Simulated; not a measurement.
Relaxed bulk BiTe:

Space group Fm-3m (No. 225). a = 6.502 Å, b = 6.502 Å, c = 6.502 Å, α = 90.00°, β = 90.00°, γ = 90.00°
| atom | site | symmetry | x | y | z |
| --- | --- | --- | --- | --- | --- |
| Bi | 4a | m-3m | 0.0000 | 0.0000 | 0.0000 |
| Te | 4b | m-3m | 0.5000 | 0.0000 | 0.0000 |

Miller indices refer to the conventional cell of Fm-3m (No. 225), a = 6.502 Å, b = 6.502 Å, c = 6.502 Å, α = 90.00°, β = 90.00°, γ = 90.00°.

Consider the (111) slab of 7 planes, 11.3 Å thick with 15 Å of vacuum as cut; outer planes Te (top) and Te (bottom), all atoms relaxed.

Theory: DFT PBE, scalar-relativistic, plane waves, PAW. Cutoff 420 eV; k points 9×9×1 on the computed 7-atom cell (Γ-centred); Gaussian smearing, width 0.10 eV; no spin polarisation. The cell repeats along c with a dipole correction in the vacuum.

The slab isn't stoichiometric (Bi3Te4), so its surface energy depends on the chemical potentials; it is given with the excess atoms taken from the element's standard state, a limit at which the compound may itself be unstable, so the figure can be too low. The work function read from the bulk's Fermi level differs by 0.38 eV, so the slab's middle doesn't match the bulk reference (too thin, or relaxed to another structure or magnetic state). The slab's middle planes relax by over 3 % too, so it holds no bulk-like region.

**Question.** Estimate the surface energy with the excess atoms taken from the elements.

**Answer.** -0.33 J/m².

**Question.** Predict the work function.

**Answer.** 4.32 eV.

**Question.** The top two planes lie 1.877 Å apart in the bulk. How does relaxation change this?

**Answer.** The spacing becomes 1.547 Å (-17.6 %).

Spin-orbit coupling is left out, which matters for the bands of heavy elements.

Timing: 6 of the runs behind this (inputs of 2 to 7 atoms) needed 1.5 s to 3.1 min of wall time each (median 16 s), on 1 to 2 threads of various AMD EPYC, Arm Neoverse and Intel Xeon processors (where recorded). For example: PBE cell relaxation (2 atoms), 4.2 s on 2 threads; PBE single point (2 runs, 2 to 7 atoms), 1.5 to 54 s each on one thread; PBE relaxation (7 atoms), 3.1 min on one thread. The times give a sense of scale, and aren't a controlled comparison. Some hosts were shared, so the times are rough. The program was a development build.
